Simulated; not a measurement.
# Bi12H2Se: further runs

The runs below take Bi12H2Se through single point, with PBE.

All numbers are computed with an electronic-structure code; they aren't measurements. Logs are shortened: lines on timing, memory, paths and dates and some standing lists are left out, and cuts for length are marked.

### Step 1. The cell of the first run

The cell holds a slab with vacuum, 15 atoms: a = 9.492 Å, b = 6.572 Å, c = 23.782 Å, α = 90.00°, β = 90.00°, γ = 86.59°.

### Step 2. Single point, PBE

File input.yaml:

```yaml
crystal:
  lattice:
    - [9.4916425099, 0.0, 0.0]
    - [0.3912303335, 6.5601728912, 0.0]
    - [0.0, 0.0, 23.7820993567]
  atoms:
    - { symbol: Bi, position: [0.01611, 0.26611, 0.3363874602] }
    - { symbol: Bi, position: [0.51611, 0.26611, 0.3363874602] }
    - { symbol: Bi, position: [0.98389, 0.73389, 0.3363874602] }
    - { symbol: Bi, position: [0.48389, 0.73389, 0.3363874602] }
    - { symbol: Bi, position: [0.76611, 0.76611, 0.4319635338] }
    - { symbol: Bi, position: [0.26611, 0.76611, 0.4319635338] }
    - { symbol: Bi, position: [0.73389, 0.23389, 0.4319635338] }
    - { symbol: Bi, position: [0.23389, 0.23389, 0.4319635338] }
    - { symbol: Bi, position: [0.51611, 0.26611, 0.5275396074] }
    - { symbol: Bi, position: [0.01611, 0.26611, 0.5275396074] }
    - { symbol: Bi, position: [0.48389, 0.73389, 0.5275396074] }
    - { symbol: Bi, position: [0.98389, 0.73389, 0.5275396074] }
    - { symbol: Se, position: [0.5957100992, 0.5071144196, 0.6585667279] }
    - { symbol: H, position: [0.5, 0.5, 0.6065906605] }
    - { symbol: H, position: [0.7239831206, 0.4309089504, 0.6233848044] }
hamiltonian:
  xc: pbe
  pseudopotentials: { kind: nc, accuracy: standard }
kpoints:
  mp_grid: { grid: [3, 4, 1] }
scf:
  occupations: { method: fermi_dirac, width: 0.05 }
output:
  forces: true
  eigenvalues: true
  write_density: true
  write_potential: true
  elf: true
  volumetric_format: npy
efield:
  axis: 3
  dipole_correction: true
  ramp_width: 0.04
```

Potentials or basis: PseudoDojo standard (PBE files).

Launch:

```console
$ dft run input.yaml --threads 4 --pin off --max-ram 11264MiB --backend cpu --events-out ev --progress --plain --runs-dir out
```

Standard output:

```text
Warning: RAYON_NUM_THREADS=4 ignored (pool sized by the plan → 4); use --threads N
Engine: dft, aarch64-unknown-linux-gnu
Pseudopotentials: kind: nc
Pseudopotential: Bi, nc, valence charge 15, recommended cutoff 897.975746 eV (normal), Bi.nc.paw (PseudoDojo's, or run here from an input of PseudoDojo's; its table is named by hamiltonian.pseudopotentials.accuracy)
Pseudopotential: Se, nc, valence charge 16, recommended cutoff 1170.089609 eV (normal), Se.nc.paw (PseudoDojo's, or run here from an input of PseudoDojo's; its table is named by hamiltonian.pseudopotentials.accuracy)
Pseudopotential: H, nc, valence charge 1, recommended cutoff 979.609905 eV (normal), H.nc.paw (PseudoDojo's, or run here from an input of PseudoDojo's; its table is named by hamiltonian.pseudopotentials.accuracy)
Functional definition: PBE
  parameter kappa = 0.804
  parameter beta = 0.06672455060314922
  exchange = pbe_x(kappa = kappa, mu = beta*pi^2/3)
  correlation = pbe_c(beta = beta)
Crystal: 15 atoms, lattice volume = 1480.836 Å³
Basis set: ecut = 1170.089609 eV, 134661 PW (Γ), exchange–correlation on 216×150×540 points (8 copies of the dense FFT grid, shifted against one another)
Bands: 119, of which v1, the nominal top of the filled ones, is band 99 counted from 1 (98 counted from 0)
Symmetry: 1 space group operations
Space group: P1 (ITA 1), of the structure as read, at distance tolerance 1.1e-4 Å
k-points: 7 of 12 (time reversal used)
Non-local potential: Bi, projectors of the file, l = 0: 3, l = 1: 2, l = 2: 2, l = 3: 1
Non-local potential: Se, projectors of the file, l = 0: 2, l = 1: 2, l = 2: 2
Non-local potential: H, projectors of the file, l = 0: 2, l = 1: 1
Initial density: superposition of atomic densities (neutral atoms: chi_scale 0, normalization atom)
Initial wavefunctions: pseudopotential atomic-orbital guess
Functional: x = pbe(κ = 0.804, μ = 0.2195149727645171), c = pbe(β = 0.06672455060314922)
iter 1 solved again at ethr=1.03e-3 eV; its pass at ethr=3.10e-3 eV (dr2=2.03e0 eV) is discarded
SCF iter   1: F=—  HF=-30037.806850 eV  |F-HF|=—  |Δ(HF+E_count)|=         —  Δρ=1.03e-2  dr2=2.05e0  ethr=1.03e-3  p=-0.000 e·Å  D=-7.35e-9 V/Å  ΔV_dip=0.00 eV  dr2_dipole=2.67e-2  V_vac-E_F(+/−)=4.87/4.87 eV  ⟨swp⟩=3.9  Hψ=4561  notcnv=0
efield: sawtooth ramp at fractional position 0.9775 (placed from the atoms, in the widest stretch of the axis that holds none; the zero of the levels goes with the place), width 0.0400; the density the first Hamiltonian is built on has a dipole p = -0.000 e·Å; the dipole correction subtracts the counter field D = -7.35e-9 V/Å, which shifts the + side's vacuum level by +0.00 eV against the − side's; the planar-averaged density in the ramp window peaks in size at 2.9e-9 e/Å³
preconditioner: auto → LDOS  [insulator: Δε(μ)=0.183 eV  Ē_g=7.559 eV  σ=0.050 eV  W_gap=0.69  n_scr=174 (ndim 8)  ℏωp=7.8 eV  f_vac=0.607  D(μ)=4.28/eV (n_scr^D=10)  ε∞_Penn≈2.1  β→1.0]
SCF iter   2: F=—  HF=-30037.407255 eV  |F-HF|=—  |Δ(HF+E_count)|=   4.00e-1  Δρ=3.13e-3  dr2=4.38e-1  ethr=1.03e-3  p=-0.033 e·Å  D=-4.02e-3 V/Å  ΔV_dip=0.10 eV  dr2_dipole=3.36e-2  V_vac-E_F(+/−)=4.23/4.14 eV  ⟨swp⟩=5.1  Hψ=1891  notcnv=0  defer=27
[... 9 lines left out ...]
SCF converged after 9 iterations
Free energy (F): -30037.321197 eV
Harris-Foulkes:  -30037.321197 eV  (|F-HF|=4.10e-9)
Internal energy: -30037.273667 eV  (E = F + TS)
E sigma→0 (E₀):  -30037.297432 eV
Entropy (-TS):   -0.047530 eV (-3.169 meV/atom)
Fermi energy:    -0.080762 eV
Dipole field:    D = -0.006218 V/Å  (p = -0.050889 e·Å, saw-weighted, corrected)
Work function:   Φ+ = 4.4393 eV   Φ− = 4.2915 eV
Levels:          The Fermi level and band energies are counted from a zero that moves with the ramp; work functions are not
--- Per-component energies (eV) ---
  E_band       = -3570.724008
  E_kinetic    = 14916.084300
  E_local      = -120883.650714  (includes V_loc(G=0)·N_el)
  E_nonlocal   = -6472.734690
  E_hartree    = 56712.707853
  E_xc         = -7658.856005
  E_vxc        = -4554.502252  (∫ρ·V_xc dr)
  E_efield     = 0.000158  (sawtooth field / dipole correction)
  E_vefield    = -1.327698  (∫n·V_field dr)
  E_ewald      = 33349.175431
  E_smearing   = -0.047530  (= −TS)
  E_closure    = -0.000000  (closes the sum)
  Σ components = -30037.321197   (vs F -30037.321197, Δ=0.00e0)
--- Forces (eV/Å), atoms counted from 1 ---
  atom   1  Bi    -0.36998415     0.55546919     0.04123273
  atom   2  Bi    -0.35209986     0.57943820     0.04692429
  atom   3  Bi     0.31476825    -0.55705214     0.05352416
  atom   4  Bi     0.31991238    -0.58011665     0.07060204
  atom   5  Bi    -0.76671307    -0.40527703    -0.01999479
  atom   6  Bi    -0.76097651    -0.36759024    -0.03448662
  atom   7  Bi     0.80337164     0.39741031    -0.05368053
  atom   8  Bi     0.81962888     0.37400880    -0.01791521
  atom   9  Bi    -0.49178427     0.15039525    -0.54763615
  atom  10  Bi    -0.35146224     0.58668269    -0.03073045
  atom  11  Bi     0.26043290    -0.20256734    -0.49340633
  atom  12  Bi     0.33786258    -0.59556287    -0.04937261
  atom  13  Se     0.69623924    -0.30480113    -0.00018994
  atom  14  H      0.28963725    -0.01178653     0.60130743
  atom  15  H     -0.74880034     0.38133653     0.43381420
  max |Σ_I F_I| component: 3.27e-5 eV/Å
--- Band table (eV; the first three rows and the last of 7) ---
  k-point 0: bands = ["-48.3174", "-48.3064", "-48.0966", "-47.9978", "-47.9627", "-22.9077", "-22.8821", "-22.8725", "-22.8551", "-22.8515", "-22.8159", "-22.7986", "-22.7844", "-22.7767", "-22.7645", "-22.7574", "-22.7560", "-22.7486", "-22.7381", "-22.7338", "-22.7284", "-22.7200", "-22.7167", "-22.7090", "-22.7069", "-22.7044", "-22.6943", "-22.6816", "-22.6772", "-22.6735", "-22.6683", "-22.6642", "-22.6565", "-22.6543", "-22.6469", "-22.6452", "-22.6409", "-22.6400", "-22.6374", "-22.6342", "-22.6302", "-22.6289", "-22.6182", "-22.6148", "-22.6107", "-22.6073", "-22.6017", "-22.5955", "-22.5864", "-22.5825", "-22.5718", "-22.5672", "-22.5659", "-22.5638", "-22.5558", "-22.5519", "-22.5501", "-22.5458", "-22.5295", "-22.5079", "-22.4985", "-22.4834", "-22.4629", "-22.4473", "-22.4363", "-14.0183", "-12.5300", "-11.5023", "-11.4456", "-11.3098", "-11.0888", "-10.7192", "-9.9953", "-9.4753", "-9.3970", "-9.3056", "-9.2490", "-8.0554", "-6.2233", "-5.0448", "-4.1507", "-3.7331", "-3.5077", "-3.1257", "-3.0315", "-2.8717", "-2.7274", "-2.3134", "-2.2579", "-2.1189", "-1.9970", "-1.7880", "-1.7121", "-1.2980", "-1.1873", "-0.9191", "-0.6817", "-0.4838", "-0.1539", "0.4184", "0.5259", "0.5967", "0.7349", "1.5741", "1.9326", "1.9664", "2.1740", "2.8445", "2.9610", "2.9716", "3.3627", "3.3946", "3.4844", "3.7407", "3.8165", "3.9878", "4.2545", "4.3265", "4.3438"]
  k-point 1: bands = ["-48.3174", "-48.3064", "-48.0966", "-47.9978", "-47.9627", "-22.8890", "-22.8651", "-22.8578", "-22.8499", "-22.8415", "-22.8031", "-22.7986", "-22.7743", "-22.7672", "-22.7572", "-22.7495", "-22.7490", "-22.7396", "-22.7358", "-22.7272", "-22.7221", "-22.7167", "-22.7113", "-22.7088", "-22.7068", "-22.7038", "-22.6908", "-22.6829", "-22.6784", "-22.6733", "-22.6698", "-22.6664", "-22.6570", "-22.6544", "-22.6448", "-22.6419", "-22.6396", "-22.6370", "-22.6354", "-22.6317", "-22.6304", "-22.6246", "-22.6221", "-22.6138", "-22.6119", "-22.6079", "-22.6024", "-22.5985", "-22.5868", "-22.5831", "-22.5768", "-22.5731", "-22.5720", "-22.5655", "-22.5641", "-22.5608", "-22.5575", "-22.5545", "-22.5428", "-22.5201", "-22.5066", "-22.4975", "-22.4804", "-22.4698", "-22.4595", "-14.0158", "-12.3513", "-11.4990", "-11.2091", "-11.1468", "-11.1359", "-10.9417", "-9.8363", "-9.7905", "-9.7223", "-9.5865", "-9.5065", "-8.4441", "-6.1748", "-4.9879", "-3.5913", "-3.3904", "-3.3140", "-2.4268", "-2.3872", "-2.3108", "-2.2329", "-2.1145", "-2.0663", "-1.9654", "-1.8766", "-1.8000", "-1.3182", "-1.0699", "-1.0097", "-0.9385", "-0.6856", "-0.5371", "-0.1854", "0.1212", "0.2286", "0.4915", "0.5279", "1.3239", "1.7025", "2.0613", "2.0996", "2.3568", "2.3954", "2.7767", "2.8412", "2.9144", "3.0058", "3.0755", "3.1324", "3.5889", "3.6719", "3.9407", "4.0406"]
  k-point 2: bands = ["-48.3174", "-48.3064", "-48.0966", "-47.9978", "-47.9627", "-22.8745", "-22.8492", "-22.8442", "-22.8340", "-22.8179", "-22.8044", "-22.7894", "-22.7684", "-22.7622", "-22.7521", "-22.7462", "-22.7403", "-22.7317", "-22.7279", "-22.7204", "-22.7154", "-22.7132", "-22.7088", "-22.7058", "-22.7055", "-22.6994", "-22.6880", "-22.6791", "-22.6782", "-22.6740", "-22.6725", "-22.6662", "-22.6597", "-22.6566", "-22.6461", "-22.6415", "-22.6375", "-22.6333", "-22.6322", "-22.6294", "-22.6279", "-22.6252", "-22.6215", "-22.6115", "-22.6082", "-22.6073", "-22.6032", "-22.5949", "-22.5862", "-22.5831", "-22.5821", "-22.5787", "-22.5743", "-22.5730", "-22.5713", "-22.5710", "-22.5656", "-22.5612", "-22.5493", "-22.5402", "-22.5343", "-22.5141", "-22.5027", "-22.4884", "-22.4835", "-14.0133", "-11.8736", "-11.8126", "-11.4393", "-10.9217", "-10.7129", "-10.7109", "-10.4204", "-10.2268", "-9.9771", "-9.7404", "-9.1968", "-9.1098", "-6.1405", "-4.9446", "-3.0890", "-3.0844", "-2.8782", "-2.7719", "-2.1379", "-1.9490", "-1.9198", "-1.6566", "-1.5593", "-1.1577", "-0.9800", "-0.9428", "-0.8946", "-0.6491", "-0.5362", "-0.4429", "-0.2816", "-0.2508", "-0.2009", "-0.1581", "0.1226", "0.2763", "0.5226", "0.5429", "0.6570", "0.7711", "0.9560", "1.4536", "1.4977", "1.6025", "1.9663", "2.4357", "2.4711", "2.6641", "2.7708", "2.9362", "3.1497", "3.3962", "3.9167"]
  k-point 6: bands = ["-48.3174", "-48.3064", "-48.0966", "-47.9978", "-47.9627", "-22.8891", "-22.8648", "-22.8562", "-22.8459", "-22.8367", "-22.8140", "-22.7989", "-22.7735", "-22.7665", "-22.7572", "-22.7519", "-22.7477", "-22.7390", "-22.7319", "-22.7284", "-22.7242", "-22.7182", "-22.7150", "-22.7116", "-22.7082", "-22.7058", "-22.6926", "-22.6822", "-22.6774", "-22.6751", "-22.6700", "-22.6645", "-22.6597", "-22.6554", "-22.6451", "-22.6406", "-22.6390", "-22.6374", "-22.6350", "-22.6312", "-22.6299", "-22.6236", "-22.6222", "-22.6128", "-22.6084", "-22.6031", "-22.5998", "-22.5935", "-22.5882", "-22.5842", "-22.5741", "-22.5717", "-22.5698", "-22.5675", "-22.5620", "-22.5600", "-22.5530", "-22.5508", "-22.5408", "-22.5315", "-22.5155", "-22.5028", "-22.4760", "-22.4676", "-22.4612", "-14.0157", "-12.1837", "-11.9318", "-11.1839", "-11.1137", "-10.9995", "-10.6525", "-10.3058", "-9.7710", "-9.7292", "-9.6261", "-9.0153", "-8.6473", "-6.1733", "-4.9919", "-3.3065", "-3.2894", "-3.1839", "-2.8208", "-2.6479", "-2.5384", "-2.2568", "-2.1344", "-2.0725", "-1.9183", "-1.8450", "-1.5538", "-1.4742", "-1.3381", "-1.1547", "-0.7551", "-0.6612", "-0.5572", "-0.3377", "0.3801", "0.4167", "0.4666", "0.6460", "1.5703", "1.8409", "1.9442", "2.0118", "2.3071", "2.3964", "2.7351", "2.9218", "3.0220", "3.1245", "3.2596", "3.4743", "3.5256", "3.7758", "3.8487", "4.1396"]
```

Wall time 3.2 min (4 threads of Arm Neoverse V2, shared host); peak memory 8.7 GiB.

What came out:

```
Free energy                     : -30037.3212 eV
Largest force                   : 0.946 eV/Å
Band gap on the k mesh          : none (metal or under the smearing width)
Work function of the upper face : 4.44 eV
Work function of the lower face : 4.29 eV
Dipole across the slab          : -0.051 e·Å
```

Forces on the atoms (eV/Å):
```
Bi  -0.370  0.555  0.041
Bi  -0.352  0.579  0.047
Bi   0.315 -0.557  0.054
Bi   0.320 -0.580  0.071
Bi  -0.767 -0.405 -0.020
Bi  -0.761 -0.368 -0.034
Bi   0.803  0.397 -0.054
Bi   0.820  0.374 -0.018
Bi  -0.492  0.150 -0.548
Bi  -0.351  0.587 -0.031
Bi   0.260 -0.203 -0.493
Bi   0.338 -0.596 -0.049
Se   0.696 -0.305  0.000
H    0.290 -0.012  0.601
H   -0.749  0.381  0.434
```

Levels at points of the mesh, in eV from the Fermi level:
| k point | band 97 | band 98 | band 99 | band 100 | band 101 | band 102 |
| --- | --- | --- | --- | --- | --- | --- |
| (0.00, 0.00, 0.00) | -0.60 | -0.40 | -0.07 | 0.50 | 0.61 | 0.68 |
| (0.00, -0.50, 0.00) | -0.20 | -0.17 | -0.12 | -0.08 | 0.20 | 0.36 |

Caveat: spin-orbit coupling is left out, which moves the levels of the heavy elements.

### Step 3. Single point, PBE

Edit input.yaml of step 2 so:

```diff
@@ -23,3 +23,3 @@
   xc: pbe
-  pseudopotentials: { kind: nc, accuracy: standard }
+  pseudopotentials: { kind: nc, accuracy: stringent }
 kpoints:
```

Potentials or basis: PseudoDojo stringent (PBE files).

Launch:

```console
$ dft run input.yaml --threads 4 --pin off --max-ram 11264MiB --backend cpu --events-out ev --progress --plain --runs-dir out
```

It took 8.3 min on 4 threads of Arm Neoverse V2, shared host; peak memory 10 GiB.

Results (log left out):

```yaml
Free_energy: -85076.8183 eV
Largest_force: 0.961 eV/Å
Band_gap_on_the_k_mesh: none (metal or under the smearing width)
Work_function_of_the_upper_face: 4.43 eV
Work_function_of_the_lower_face: 4.28 eV
Dipole_across_the_slab: -0.048 e·Å
```

Forces on the atoms (eV/Å):
```
Bi  -0.367  0.571  0.039
Bi  -0.350  0.596  0.044
Bi   0.312 -0.573  0.050
Bi   0.318 -0.597  0.068
Bi  -0.762 -0.400 -0.020
Bi  -0.756 -0.362 -0.034
Bi   0.799  0.392 -0.054
Bi   0.815  0.369 -0.018
Bi  -0.490  0.164 -0.549
Bi  -0.349  0.603 -0.028
Bi   0.257 -0.216 -0.495
Bi   0.335 -0.612 -0.047
Se   0.699 -0.310 -0.014
H    0.301 -0.012  0.617
H   -0.762  0.386  0.441
```

Levels at points of the mesh, in eV from the Fermi level:
```csv
k point,band 148,band 149,band 150,band 151,band 152,band 153,band 154,band 155
"(0.00, 0.00, 0.00)",-0.84,-0.60,-0.40,-0.07,0.50,0.61,0.68,0.82
"(0.00, -0.50, 0.00)",-0.36,-0.20,-0.17,-0.13,-0.08,0.20,0.35,0.61
```

Caveat: spin-orbit coupling is left out, which moves the levels of the heavy elements.

### Step 4. Single point, PBE

Edit input.yaml of step 3 so:

```diff
@@ -23,3 +23,3 @@
   xc: pbe
-  pseudopotentials: { kind: nc, accuracy: stringent }
+  pseudopotentials: { kind: paw, source: dft }
 kpoints:
```

Potentials or basis: built-in PAW earlier set.

Launch:

```console
$ dft run input.yaml --threads 4 --pin off --max-ram 11264MiB --backend cpu --events-out ev --progress --plain --runs-dir out
```

Run time: 3.1 min. Hardware: 4 threads of Arm Neoverse V2, shared host; peak memory 7.9 GiB.

Results (log left out):

```
Free energy                     : -198378.0394 eV
Largest force                   : 0.955 eV/Å
Band gap on the k mesh          : none (metal or under the smearing width)
Work function of the upper face : 4.42 eV
Work function of the lower face : 4.28 eV
Dipole across the slab          : -0.048 e·Å
```

Forces in eV/Å, atoms in the order of the input:
```
Bi  -0.371  0.563  0.031
Bi  -0.353  0.588  0.037
Bi   0.315 -0.565  0.043
Bi   0.321 -0.589  0.060
Bi  -0.769 -0.407 -0.020
Bi  -0.763 -0.369 -0.034
Bi   0.806  0.399 -0.054
Bi   0.823  0.375 -0.018
Bi  -0.494  0.156 -0.543
Bi  -0.352  0.595 -0.021
Bi   0.260 -0.207 -0.489
Bi   0.339 -0.604 -0.039
Se   0.698 -0.307 -0.003
H    0.298 -0.012  0.613
H   -0.757  0.384  0.436
```

Levels at points of the mesh, in eV from the Fermi level:
| k point | band 143 | band 144 | band 145 | band 146 | band 147 | band 148 | band 149 | band 150 | band 151 | band 152 |
| --- | --- | --- | --- | --- | --- | --- | --- | --- | --- | --- |
| (0.00, 0.00, 0.00) | -1.11 | -0.84 | -0.60 | -0.40 | -0.07 | 0.50 | 0.61 | 0.68 | 0.82 | 1.66 |
| (0.00, -0.50, 0.00) | -0.46 | -0.36 | -0.20 | -0.17 | -0.12 | -0.08 | 0.20 | 0.35 | 0.61 | 0.63 |

Caveat: spin-orbit coupling is left out, which moves the levels of the heavy elements.

(Continued in part 2 of 2.)
